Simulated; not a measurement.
# Defect calculation, host AlGaP$_{2}$

Level of theory: DFT PBE, scalar-relativistic, plane waves, PAW. Settings: 420 eV cutoff, 2×2×2 k-mesh, shifted by half a step, Gaussian smearing of 0.01 eV, collinear spin in charge 0, +2 alone.

Host crystal, relaxed:

```
Al Ga P
1.0
     3.89608    0.00000    0.00000
     0.00000    3.89608    0.00000
     0.00000    0.00000    5.50200
Al Ga P
1 1 2
Direct
  0.50000 0.50000 0.50000
  0.00000 0.00000 0.00000
  0.00000 0.50000 0.25116
  0.50000 0.00000 0.74884
```

Supercell of 32 atoms, rows in host cell vectors: -2 0 -1; 2 0 -1; 0 -2 1. Atoms relax at the host's cell from a start displaced at random by 0.06 Å near the defect, so other minima may exist. The cell is small, so energies carry finite-size errors of tenths of an eV. The host's Kohn–Sham gap is 1.63 eV. Atoms are taken from and returned to the elements' standard states. Charged cells are corrected for image charges with the computed static dielectric tensor (mean 11.6) and aligned with the host's potential at far atoms (alignment terms reach 0.59 eV; the program doubts the alignment in some charges, where it is up to 0.43 eV). No band-filling term is added, and the Fermi level counts from the host's valence band top.

Starting moments were lost in some runs.

The defect is an interstitial at (0.000, 0.500, 0.750) of the host cell.

```tsv
charge	E_f at the valence band top (eV)	over the neutral state (eV)	moment (μB)	largest move (Å)	atoms near the site
+3	3.35	-0.18	0.00	0.68	2 P at 2.32 Å, 1 P at 2.38 Å, 2 Al at 2.56 Å, 1 Ga at 2.58 Å
+2	2.77	-0.76	0.50	1.02	2 P at 2.22 Å, 1 Ga at 2.33 Å, 2 Al at 2.78 Å
+1	2.67	-0.86	0.00	1.11	2 P at 2.22 Å, 1 Al at 2.24 Å, 1 Al at 2.77 Å, 1 Ga at 2.94 Å
0	3.53	0.00	0.00	1.63	1 P at 2.12 Å, 1 Al at 2.24 Å, 1 Al at 2.38 Å, 1 P at 2.79 Å
```

Among the charges computed the stable one is +1 at the valence band top, changing to 0 at 0.86 eV. In charge +3, +2 the extra carrier would gain by moving to a band edge of the host, so it isn't bound in the gap. In charge 0 the cell has partly filled bands: a level of the defect may be part filled, the carrier may sit in the host's bands, or levels may cross between the k points, so transitions that involve it are doubtful. Without the alignment that the program doubts, the level (+2/+1) would lie at 0.06 eV, inside the gap, so these runs don't decide whether the defect changes charge there. Other sites of the defect weren't tried. Fractional moments come from partly filled bands of the small cell.

Question: Which element is it? Judge by the nearest distance in charge 0 and covalent radii.
A. P
B. Ba
C. Sn
D. Os
E. F

Answer: A. The nearest neighbour is P at 2.12 Å, and the summed covalent radii with P are 3.22 Å for Ba, 1.64 Å for F, 2.51 Å for Os, 2.14 Å for P, 2.46 Å for Sn, so P fits best. Bonds can miss such sums by a tenth of an ångström or more.

Timing: 8 of the runs behind this took 1.9 s to 27 min of wall time each (median 2.9 min), on 1 to 4 threads of AMD EPYC 7R43 (Zen 3) or Arm Neoverse V2 (where recorded). For example: PBE single point (32 atoms), 7.1 s on 4 threads; PBE relaxation (4 runs, 33 atoms), 5.2 to 27 min each on 4 threads. Launch command of the longest: `dft run input.yaml --threads 4 --pin off --max-ram 10240MiB --backend cpu --events-out ev --progress --plain --runs-dir out`. This isn't a like-for-like benchmark. Some machines were shared, so the times are rough. The program was a development build.
